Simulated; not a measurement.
Crystal: BaAs2Pd2.

```
CELL_PARAMETERS angstrom
4.37614 0.00000 0.00000
0.00000 4.37614 0.00000
0.00000 0.00000 5.78548
ATOMIC_POSITIONS crystal
Ba 0.00000 0.00000 0.00000
Pd 0.00000 0.50000 0.50000
Pd 0.50000 0.00000 0.50000
As 0.50000 0.50000 0.27529
As 0.50000 0.50000 0.72471
```

The cell is a database's computed one.

| Item | Value |
| --- | --- |
| Program | unnamed code |
| Task | relaxation of cell and atoms |
| Functional | PBE |
| Potentials or basis | built-in PAW |
| Cutoff | 420 eV (not typed: the program's choice for these potentials) |
| k mesh | 6 × 6 × 5 |
| Occupations | fermi-dirac, width 0.05 eV |
| Spin | no spin polarisation |

At the start: volume 22.16 Å³/atom.

**Question.** Where does the relaxation end?

**Answer.** It ends after 5 steps and the volume is 22.46 Å³/atom (+1.4 %); space group P4/mmm (No. 123, to 0.05 Å).

The path:
| step | energy change (eV) | largest force (eV/Å) | volume (Å³) |
| --- | --- | --- | --- |
| 1 | 0.0000 | 0.6243 | 110.80 |
| 2 | -0.0350 | 0.0686 | 113.30 |
| 3 | -0.0371 | 0.0132 | 112.42 |
| 4 | -0.0372 | 0.0011 | 112.31 |
| 5 | -0.0375 | 0.0010 | 112.31 |

Final structure:
```
Ba Pd As
1.0
     4.40879    0.00000    0.00000
     0.00000    4.40879    0.00000
     0.00000    0.00000    5.77811
Ba Pd As
1 2 2
Direct
  0.00000 0.00000 0.00000
  0.00000 0.50000 0.50000
  0.50000 0.00000 0.50000
  0.50000 0.50000 0.26749
  0.50000 0.50000 0.73251
```

Caveat: the plane-wave basis is chosen anew once the cell has moved, so the energies of steps on either side of that aren't comparable.

Cost: the PBE cell relaxation behind this (5 atoms in its input) took 12 s on 2 threads of Intel Xeon 6975P-C (Granite Rapids), with a peak memory of 0.53 GiB. Launch command: `dft run input.yaml --threads 2 --pin off --max-ram 5632MiB --backend cpu --events-out ev --progress --plain --runs-dir out`. The host was shared with other jobs. The program was a development build.
